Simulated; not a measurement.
Input and command of a calculation (plane waves; scalar-relativistic PAW potentials unless the input names others):

```yaml
crystal:
  lattice:
    - [2.17479664, 0.0, 0.0]
    - [-1.08739832, 1.88342914, 0.0]
    - [0.0, 0.0, 2.9832494]
  atoms:
    - { symbol: Sb, position: [0.3333333333, 0.6666666667, 0.25] }
    - { symbol: Sb, position: [0.6666666667, 0.3333333333, 0.75] }
    - { symbol: Pd, position: [0.0, 0.0, 0.0] }
    - { symbol: Pd, position: [0.0, 0.0, 0.5] }
basis:
  ecutwfc: 500
kpoints:
  mp_grid: { grid: [12, 12, 8] }
hamiltonian:
  xc: r2scan
scf:
  occupations: { method: gaussian, width: 0.1 }
  max_iter: 60
output:
  forces: true
  eigenvalues: true
  stress: true
```

```bash
dft run input.yaml --threads 1 --pin off --max-ram 2560MiB --backend cpu --events-out ev --progress --plain --runs-dir out
```

Abridged log:
```
Basis set: ecut = 500 eV, 299 PW (Γ), exchange–correlation on 64×64×96 points (64 copies of the dense FFT grid, shifted against one another)
Bands: 40, of which v1, the nominal top of the filled ones, is band 33 counted from 1 (32 counted from 0)
Symmetry: 24 space group operations
k-points: 95 of 1152
SCF iter   1: F=—  HF=-26484.878186 eV  |F-HF|=—  |Δ(HF+E_count)|=         —  Δρ=2.48e0  dr2=3.74e2  dr2_τ=7.54e1  ethr=1.77e-3  ⟨swp⟩=33.6  Hψ=46966  notcnv=0  defer=52
SCF iter   2: F=—  HF=-26407.735180 eV  |F-HF|=—  |Δ(HF+E_count)|=    7.71e1  Δρ=1.56e0  dr2=1.62e2  dr2_τ=2.74e1  ethr=1.77e-3  ⟨swp⟩=21.3  Hψ=40529  notcnv=0  defer=359
SCF iter   3: F=—  HF=-26324.812995 eV  |F-HF|=—  |Δ(HF+E_count)|=    8.29e1  Δρ=5.94e-1  dr2=2.24e1  dr2_τ=1.30e1  ethr=1.77e-3  ⟨swp⟩=15.0  Hψ=28152  notcnv=0  defer=324
SCF iter   4: F=—  HF=-26315.475086 eV  |F-HF|=—  |Δ(HF+E_count)|=    9.34e0  Δρ=1.54e-1  dr2=4.64e-1  dr2_τ=2.59e-1  ethr=1.77e-3  ⟨swp⟩=12.2  Hψ=18912  notcnv=0  defer=280
SCF iter   5: F=—  HF=-26315.786344 eV  |F-HF|=—  |Δ(HF+E_count)|=   3.11e-1  Δρ=4.19e-2  dr2=4.44e-2  dr2_τ=1.37e-2  ethr=7.03e-4  ⟨swp⟩=6.7  Hψ=9953  notcnv=0  defer=221
SCF iter   6: F=—  HF=-26315.798871 eV  |F-HF|=—  |Δ(HF+E_count)|=   1.25e-2  Δρ=3.30e-3  dr2=2.80e-4  dr2_τ=2.18e-4  ethr=6.73e-5  ⟨swp⟩=5.6  Hψ=11322  notcnv=0  defer=194
SCF iter   7: F=—  HF=-26315.799287 eV  |F-HF|=—  |Δ(HF+E_count)|=   4.16e-4  Δρ=5.32e-4  dr2=1.29e-5  dr2_τ=2.09e-5  ethr=4.25e-7  ⟨swp⟩=6.4  Hψ=13891  notcnv=0  defer=188
SCF iter   8: F=—  HF=-26315.799286 eV  |F-HF|=—  |Δ(HF+E_count)|=   7.81e-7  Δρ=8.48e-5  dr2=3.08e-7  dr2_τ=1.29e-7  ethr=1.95e-8  ⟨swp⟩=5.0  Hψ=10810  notcnv=0  defer=187
SCF iter   9: F=-26315.799286 eV  HF=-26315.799286 eV  |F-HF|=9.82e-11  |Δ(HF+E_count)|=   1.91e-7  Δρ=1.12e-5  dr2=3.01e-9  dr2_τ=3.63e-9  ethr=1.52e-10  ⟨swp⟩=64.2  Hψ=62546  notcnv=0
SCF 1 converged in 9 iterations: F = -26315.799286 eV  dr2 = 3.01e-9
  Residual-converged pass: ⟨swp⟩=1.1  Hψ=4225  notcnv=0  max |occ|·‖R‖ = 5.7e-6 eV (tolerance 6.7e-6 eV) dr2=3.02e-9  dr2_τ=3.63e-9  dr2_onsite=7.77e-10  max |Δocc| = 3.7e-7
SCF converged after 9 iterations
Free energy (F): -26315.799286 eV
Harris-Foulkes:  -26315.799286 eV  (|F-HF|=9.82e-11)
Internal energy: -26315.792901 eV  (E = F + TS)
E sigma→0 (E₀):  -26315.796094 eV
Entropy (-TS):   -0.006385 eV (-1.596 meV/atom)
Fermi energy:    116.921890 eV
--- Forces (eV/Å), atoms counted from 1 ---
  atom   1  Sb     0.00000000     0.00000000     0.00000000
  atom   2  Sb     0.00000000     0.00000000     0.00000000
  atom   3  Pd     0.00000000     0.00000000     0.00000000
  atom   4  Pd     0.00000000     0.00000000     0.00000000
--- Stress (GPa, compression-positive) ---
    15109.195109       0.000000       0.000000
        0.000000   15109.195109       0.000000
        0.000000       0.000000   16575.718240
  P = ⅓ Tr σ = 15598.0362 GPa (155980.362 kbar)
```

Question: The run was meant for a cell not far from equilibrium. Find the fault.

Answer: The fault is a lattice far too small (lattice vectors times 0.529). Setting it back cures it. The run converged all the same, with an energy at zero smearing 163.9 eV/atom above the reference's, pressure 15598.04 GPa, largest force 0.000 eV/Å, no gap on the mesh, so convergence alone doesn't show that an input is right. A reference run of the cell with lattice vectors 4.1098 0.0000 0.0000; -2.0549 3.5592 0.0000; 0.0000 0.0000 5.6375 Å and the atoms in their places converged, and the end of its own relaxation has pressure 0.01 GPa, largest force 0.000 eV/Å, no gap on the mesh.

The run took 23 s on 1 thread of Arm Neoverse V1 (shared host), peak memory 0.36 GiB.